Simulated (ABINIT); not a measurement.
Runs of ABINIT 10.8.3 (patched build) on ZrSeS. The structure is trigonal, space group P3m1 (No. 156). Conventional cell: a = 3.750 Å, b = 3.750 Å, c = 6.235 Å, α = 90.00°, β = 90.00°, γ = 120.00°. Around Zr (site symmetry 3m) lie 3 S at 2.57 Å and 3 Se at 2.70 Å. Se (site symmetry 3m) is surrounded by 3 Zr at 2.70 Å. Around S (site symmetry 3m) lie 3 Zr at 2.57 Å. The cell comes from a database or a generator and needn't be the stable form of this composition.

| task | level | potentials or basis | cell | k mesh | cutoff (eV) | cell freedom (optcell) | cutoff smearing ecutsm (Ha) | optimiser (ionmov) | force stop (Ha/bohr) | fine-grid cutoff | gap on the mesh (eV) | pressure (GPa) | largest force (eV/Å) |
| --- | --- | --- | --- | --- | --- | --- | --- | --- | --- | --- | --- | --- | --- |
| relaxation of cell and atoms | LDA | JTH PAW LDA v2.0 | relaxed | 8 × 8 × 5 | 544 | 2 | 0.5 | 22 | 0.0001 | 1088.46 eV | 0.31 | 0.0 | - |
| single point | PBEsol | PseudoDojo NC SR PBEsol v0.4.1 standard | as given | 8 × 8 × 5 | 1170 | - | - | - | - | - | 0.64 | -2.4 | (b) |
| band structure | TB-mBJ | JTH PAW LDA v2.0 | as given | 7 × 7 × 4 | 653 | - | - | - | - | 1251.72 eV | 1.23 | - | - |
| band structure | LDA | JTH PAW LDA v2.0 | as given | 8 × 8 × 5 | 544 | - | - | - | - | 1088.46 eV | (a) | -4.5 | 0.33 |

Alike in all rows: no spin polarisation; smearing fermi-dirac 0.05 eV.

Q: Estimate the missing entries.

A: (a) 0.61; (b) 0.17.

Caveats: an odd mesh through Γ misses points on the zone boundary, where band edges often lie (some runs); this functional lacks dispersion, which binds the layers, so the pressure and a relaxed spacing across them are unreliable (some runs); the constant c of TB-mBJ comes from the pseudo density here, which moves gaps by up to 0.3 eV between sets of potentials (some runs); the PAW data sets were made with another functional, which shifts forces and pressure a little (some runs).

A k mesh can miss the band edges, and the runs leave out spin-orbit coupling on Se, Zr.

Not every run made on this cell is shown here.

Wall times with 3 atoms in the input: LDA band structure, 85 s; LDA cell relaxation, 5 min; TB-mBJ band structure, 5.2 min; PBEsol single point, 6.6 min. They ran on one thread of various AMD EPYC and Intel Xeon processors. Launch command: `abinit run.abi > log 2>&1`. This isn't a like-for-like benchmark. The hosts were shared, so the times are rough.
